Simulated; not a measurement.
TiSe2: equation of state with LDA+U

TiSe2:

```xyz
3
Lattice="3.5360 0.0000 0.0000 -1.7680 3.0623 0.0000 0.0000 0.0000 6.0040" Properties=species:S:1:pos:R:3 pbc="T T T"
Se    1.7680    1.0208    4.4718
Se    0.0000    2.0415    1.5322
Ti    0.0000    0.0000    0.0000
```

```
Program                                               : unnamed code
Task                                                  : equation of state
Functional                                            : LDA
Potentials or basis                                   : all-electron LAPW, inner shells corrected to Dirac's equation
Basis error allowed                                   : 0.001 eV/atom
k mesh                                                : 9 × 9 × 5
Occupations                                           : methfessel-paxton, width 0.1 eV
Spin                                                  : collinear spin, ferromagnetic start
Starting moments                                      : [0.0, 0.0, 1.0] μB
Hubbard terms                                         : Ti d U = 3.5 eV
Start of the occupations                              : random
Double counting                                       : fll
Hubbard projectors                                    : atomic
Passes for which the start of the occupations is held : 6
```

The equilibrium volume is 21.38 Å³/atom, the bulk modulus at fixed shape and positions is 77 GPa and the pressure derivative of the bulk modulus is 4.2.

Energy against volume, from the lowest point:
```
volume (Å³/atom)  energy (meV/atom)
          20.371              12.29
          20.804               3.72
          21.237               0.00
          21.671               0.65
          22.104               5.24
          22.538              13.37
```

All runs of the series together: 43 min on 2 threads of Arm Neoverse V1, with other jobs on the host.

Caveat: U is the effective U less J, on atomic orbitals that reach past the spheres; the cell was scaled at fixed shape and fractional positions, which overstates the stiffness of a crystal with free parameters, most of all of layers and chains; the starting moments weren't kept. The state reached can hang on the start; a lower one may exist.
